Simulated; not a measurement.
# GaSe: the cost of one run

Program: an electronic-structure code. Level of theory: DFT PBEsol, scalar-relativistic, plane waves, PAW. These are calculated values, not measurements.

## 1. The system as given

Symmetry: R3m, No. 160, trigonal system. Conventional cell: a = 3.774 Å, b = 3.774 Å, c = 26.114 Å, α = 90.00°, β = 90.00°, γ = 120.00°. Ga (site symmetry 3m) is surrounded by 1 Ga at 2.44 Å and 3 Se at 2.47 Å. Se (site symmetry 3m) is surrounded by 3 Ga at 2.47 Å.

Coordinates:

```
Ga Se
1.0
     1.88709    1.08951    8.70470
    -1.88709    1.08951    8.70470
     0.00000   -2.17902    8.70470
Ga Se
2 2
Direct
  0.95319 0.95319 0.95319
  0.04646 0.04646 0.04646
  0.24233 0.24233 0.24233
  0.42403 0.42403 0.42403
```

Source of the structure: the Materials Project (structure only).

## 2. Probe: one point at the start

input.yaml

```yaml
crystal:
  lattice:
    - [1.8870902652, 1.0895120726, 8.7046986292]
    - [-1.8870902652, 1.0895120726, 8.7046986292]
    - [0.0, -2.1790241452, 8.7046986292]
  atoms:
    - { symbol: Ga, position: [0.95318656, 0.95318656, 0.95318656] }
    - { symbol: Ga, position: [0.04646048, 0.04646048, 0.04646048] }
    - { symbol: Se, position: [0.24232763, 0.24232763, 0.24232763] }
    - { symbol: Se, position: [0.42402533, 0.42402533, 0.42402533] }
basis:
  ecutwfc: 420
kpoints:
  mp_grid: { grid: [6, 6, 6] }
hamiltonian:
  xc: pbesol
scf:
  occupations: { method: gaussian, width: 0.1 }
output:
  forces: true
  stress: true
  eigenvalues: true
```

Started as:

```sh
$ dft run input.yaml --threads 4 --pin off --max-ram 5120MiB --backend cpu --events-out ev --progress --plain --runs-dir out
```

Q: Estimate wall time and peak memory on 4 threads of an x86-64 CPU, shared host.

About 2.9 s, with a peak of 0.45 GiB.
